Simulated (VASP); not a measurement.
A run of VASP 6.6.1 is set up as follows.

File INCAR:

```
PREC = Accurate
ENCUT = 520
EDIFF = 1E-7
ISMEAR = -1
SIGMA = 0.05
LREAL = F
LASPH = T
NELM = 100
ALGO = Normal
ISIF = 2
LWAVE = F
LCHARG = T
GGA = PS
LELF = T
LVHAR = T
NBANDS = 20
```

Contents of KPOINTS:

```
Automatic mesh
0
Gamma
  10 10 6
```

The input POSCAR:

```
TaW
1.0
    1.6141287900     -2.3070255000      0.0000000000
    1.6141287900      2.3070255000      0.0000000000
    0.0000000000      0.0000000000      4.5213984100
W Ta
1 1
Direct
    0.5000000000      0.5000000000      0.5000000000
    0.0000000000      0.0000000000      0.0000000000
```

Potentials or basis: VASP PAW PBE potentials, release 64 (W_sv, Ta_pv).

Run with:

```console
$ cat potpaw_PBE.64/W_sv/POTCAR potpaw_PBE.64/Ta_pv/POTCAR > POTCAR
$ mpirun -np 1 vasp_std > vasp.out
```

(1) Predict the band gap on the k mesh.

(2) Predict the pressure.

Results:

(1) none (metal or under the smearing width).

(2) -4.6 GPa.

Caveat: the PAW data sets were made with another functional, which shifts forces and pressure a little.

The PBEsol single point behind this (2 atoms in its input) took 46 s on one MPI rank of AMD EPYC 9R45 (Zen 5). The host was shared, so the time is rough.
